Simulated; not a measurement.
Write the native input for the program that does the following.

```yaml
Task: density of states
Functional: PBEsol
Potentials_or_basis: built-in PAW
Cutoff: "420 eV (not typed: the program's choice for these potentials)"
k_mesh: 7 × 7 × 7
Occupations: fermi-dirac, width 0.05 eV
Spin: no spin polarisation
```

YSi:

```xyz
4
Lattice="2.1433 -5.2838 0.0000 2.1433 5.2838 0.0000 0.0000 0.0000 3.8337" Properties=species:S:1:pos:R:3 pbc="T T T"
Y     2.1433   -3.7977    0.9584
Y     2.1433    3.7977    2.8752
Si    2.1433   -0.7981    0.9584
Si    2.1433    0.7981    2.8752
```

The cell is a database's computed one.

One way to write it, as run:

input.yaml

```yaml
crystal:
  lattice:
    - [2.1432990152, -5.2837738283, 0.0]
    - [2.1432990152, 5.2837738283, 0.0]
    - [0.0, 0.0, 3.83365494]
  atoms:
    - { symbol: "Y", position: [0.85937218, 0.14062782, 0.25] }
    - { symbol: "Y", position: [0.14062782, 0.85937218, 0.75] }
    - { symbol: Si, position: [0.57552388, 0.42447612, 0.25] }
    - { symbol: Si, position: [0.42447612, 0.57552388, 0.75] }
hamiltonian:
  xc: pbesol
  pseudopotentials: { kind: paw }
kpoints:
  mp_grid: { grid: [7, 7, 7] }
scf:
  occupations: { method: fermi_dirac, width: 0.05 }
  n_extra_bands: 10
output:
  forces: true
  stress: true
  eigenvalues: true
  dos: { projected: false, de: 0.05, nscf_kmesh: { grid: [11, 11, 11] } }
  write_density: true
  write_potential: true
  elf: true
  volumetric_format: npy
```

Potentials or basis: built-in PAW.

Launch:

```bash
$ dft run input.yaml --threads 2 --pin off --max-ram 5120MiB --backend cpu --events-out ev --progress --plain --runs-dir out
```

Results of the run:

| Quantity | Value |
| --- | --- |
| Pressure | -2.7 GPa |
| Largest force | 0.069 eV/Å |
| Band gap on the k mesh | none (metal or under the smearing width) |
| Density of states at the Fermi level | 2.24 states/eV per cell |

Caveat: the PAW data sets come from PBE, with cores solved anew for the run's functional, which leaves a small shift of forces and pressure.

It took 18 s on 2 threads of Intel(R) Xeon(R) Processor @ 2.50GHz (Skylake/Cascade Lake), on a shared host, peak memory 0.56 GiB.
